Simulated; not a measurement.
An input (plane waves, PAW) for ZrSnTe that has something wrong with it:

```yaml
crystal:
  lattice:
    - [4.0928890229, 0.0, 0.0]
    - [0.0, 4.0928890229, 0.0]
    - [0.0, 0.0, 8.7952824886]
  atoms:
    - { symbol: Sn, position: [0.0, 0.0, 0.0] }
    - { symbol: Sn, position: [0.5, 0.5, 0.0] }
    - { symbol: Te, position: [0.5, 0.0, 0.6199158857] }
    - { symbol: Te, position: [0.0, 0.5, 0.3800841143] }
    - { symbol: Zr, position: [0.5, 0.0, 0.2633507893] }
    - { symbol: Zr, position: [0.0, 0.5, 0.7366492107] }
basis:
  ecutwfc: 500
  ecutrho_ratio: 4
kpoints:
  mp_grid: { grid: [0, 8, 4] }
hamiltonian:
  xc: r2scan
scf:
  occupations: { method: gaussian, width: 0.05 }
  max_iter: 80
output:
  forces: true
  stress: true
```

Launched as:
```sh
dft run input.yaml --threads 4 --pin off --max-ram 7168MiB --backend cpu --events-out ev --progress --plain --runs-dir out
```

What is wrong with it?

A k-mesh with a zero. Against the sound input: kpoints.mp_grid.grid: [8, 8, 4] → [0, 8, 4] (the cap on iterations is only a precaution).

What the program printed:

```
Error: invalid value for `kpoints.mp_grid.grid`: each dimension must be in 1..=255
```

The input was refused before any iteration. Run time: 0.13 s on 4 threads of Arm Neoverse V1, on a shared host, peak memory 0.1 GiB. The run before the change (r²SCAN, 500 eV, 8×8×4 mesh) gave:

```tsv
run	P (GPa)	gap on the mesh (eV)	cell moment (μB)	largest force component (eV/Å)
sound	0.0	metal	–	0.006
```

The chain of runs began from a structure of the Materials Project database, expanded in volume; all values here are this work's own. Such entries can be computed or ordered models and not known phases.
